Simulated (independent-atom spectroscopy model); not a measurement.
Si₃NiP₄: electron backscattering and penetration

Material: Si₃NiP₄, density 3.217 g/cm³ (from a cell in the Crystallography Open Database). Monte Carlo simulation with 6000 electron tracks, free-atom Dirac elastic cross sections and the Joy-Luo stopping power; no straggling, secondaries or channelling.

Beam tilt 0° from the normal.

| beam (keV) | backscatter coefficient | mean exit energy / beam energy | depth holding 99 % of tracks (nm) | median deposition depth (nm) | radius holding 90 % of exits (nm) |
| --- | --- | --- | --- | --- | --- |
| 5 | 0.22 | 0.63 | 270 | 90 | 160 |
| 10 | 0.20 | 0.64 | 840 | 290 | 500 |
| 15 | 0.21 | 0.63 | 1700 | 590 | 980 |

Run: 1.3 s of CPU time on 1 thread of Intel(R) Xeon(R) Processor @ 2.60GHz (shared host), peak memory 0.87 GiB.
